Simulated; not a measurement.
## Cu₃N: levels along high-symmetry lines

```
CELL_PARAMETERS angstrom
3.81471 0.00000 0.00000
0.00000 3.81471 0.00000
0.00000 0.00000 3.81471
ATOMIC_POSITIONS crystal
Cu 0.00000 0.00000 0.50000
Cu 0.00000 0.50000 0.00000
Cu 0.50000 0.00000 0.00000
N 0.00000 0.00000 0.00000
```

Atom numbers follow the list: Cu1, Cu2, Cu3, N4.

Structure from Materials Project entry mp-1933 (possibly hypothetical), not relaxed further.

All numbers below come from DFT, r2SCAN, all-electron LAPW, scalar-relativistic.

Sampling and basis: a Γ-centred 11×11×11 k mesh, Fermi–Dirac smearing of 0.08 eV, basis error target 1 meV/atom, no spin polarisation.

Points in fractions of the reciprocal vectors of this cell: Γ (0, 0, 0), X (0, 0.5, 0), M (0.5, 0.5, 0), R (0.5, 0.5, 0.5). The path joins them by straight lines in the order Γ–X–M–Γ–R–X–R–M; legs that retrace an earlier one aren't tabulated. Energies are in eV from the top of the valence band.

**Question.** Metal or insulator at this level of theory?

**Answer.** An insulator or semiconductor: gap 0.30 eV, indirect from R (0.5, 0.5, 0.5) to M (0.5, 0.5, 0) (so small a gap may close at points that the mesh and path miss).

**Question.** Tabulate bands 30 to 35, counted from the lowest band of the run, along the path.

**Answer.** 
```tsv
k (1/Å)	point	band 30	band 31	band 32	band 33	band 34	band 35
0.00	Γ	-1.92	-1.92	-1.86	1.15	5.61	5.61
0.21		-1.90	-1.87	-1.87	1.33	4.88	5.71
0.41		-1.92	-1.73	-1.73	1.67	4.01	6.02
0.62		-1.92	-1.55	-1.55	1.80	3.60	6.57
0.82	X	-1.92	-1.47	-1.47	1.78	3.53	7.21
1.03		-2.04	-1.35	-1.33	2.13	3.32	5.91
1.24		-2.12	-1.21	-1.06	2.39	2.89	5.15
1.44		-1.59	-1.13	-0.82	1.08	3.58	5.09
1.65	M	-1.11	-1.11	-0.73	0.30	3.90	5.12
1.94		-1.82	-1.12	-0.92	1.57	3.39	4.98
2.23		-2.12	-1.36	-1.26	2.34	3.58	4.72
2.52		-1.94	-1.77	-1.70	1.52	4.92	5.07
2.81	Γ	-1.92	-1.92	-1.86	1.15	5.61	5.61
3.17		-1.89	-1.59	-1.59	1.71	4.95	4.95
3.52		-1.92	-0.92	-0.92	2.71	4.09	4.09
3.88		-1.57	-0.45	-0.45	2.21	2.26	2.26
4.24	R	0.00	0.00	0.00	0.98	0.98	0.98
4.53		-1.02	-0.79	-0.09	1.58	1.80	2.39
4.82		-2.00	-1.26	-0.41	2.60	3.06	3.60
5.11		-2.04	-1.45	-1.01	2.46	3.23	5.10
5.40	X	-1.92	-1.47	-1.47	1.78	3.53	7.21
6.57	R	0.00	0.00	0.00	0.98	0.98	0.98
6.77		-0.52	-0.52	-0.08	0.84	1.86	1.86
6.98		-0.92	-0.92	-0.29	0.58	3.26	3.26
7.19		-1.07	-1.07	-0.57	0.37	4.46	4.55
7.39	M	-1.11	-1.11	-0.73	0.30	3.90	5.12
```

The run behind this (4 atoms in its input) took 87 s (wall time) on one thread (processor not recorded). The program was a development build.
